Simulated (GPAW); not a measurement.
Crystal: NiO.

```xyz
2
Lattice="0.0000 2.0859 2.0859 2.0859 0.0000 2.0859 2.0859 2.0859 0.0000" Properties=species:S:1:pos:R:3 pbc="T T T"
Ni    0.0000    0.0000    0.0000
O     2.0859    2.0859    2.0859
```

```yaml
Program: GPAW 26.7.0
Task: relaxation of cell and atoms
Functional: BLYP
Potentials_or_basis: PAW data sets generated in the run's folder for this functional
Cutoff: 800 eV
Basis: pw
k_mesh: 11 × 11 × 11
Occupations: improved-tetrahedron-method
Spin: collinear spin, zero start
Starting_moments: "[0.0, 0.0] μB"
```

At the start: pressure 9.4 GPa; volume 9.08 Å³/atom.

Task: Where does the relaxation end?

Result: Over 3 steps the energy falls by 12.5 meV/atom and the volume is 9.48 Å³/atom (+4.4 %); space group Fm-3m (No. 225, to 0.05 Å); moment 0.00 μB per cell.

Step by step:
```csv
step,energy change (eV),largest force (eV/Å),pressure (GPa),volume (Å³)
1,0.0000,0.0000,9.41,18.15
2,-0.0109,0.0000,6.85,18.36
3,-0.0250,0.0000,0.44,18.96
```

Final structure:
```
CELL_PARAMETERS angstrom
0.00000 2.11626 2.11626
2.11626 0.00000 2.11626
2.11626 2.11626 0.00000
ATOMIC_POSITIONS crystal
Ni 0.00000 0.00000 0.00000
O 0.50000 0.50000 0.50000
```

Caveat: each step starts from the last one's moments, so a moment once lost doesn't come back; the stock nickel data set gives pressures a few GPa off other programs; the run has no moments, though such compounds are often magnetic; a magnetic state may lie lower; the real-space grid changes only in steps as the cell moves.

Run time: the BLYP cell relaxation behind this (2 atoms in its input) took 99 s (wall time) on one thread of Arm Neoverse V1. The host was shared with other jobs.
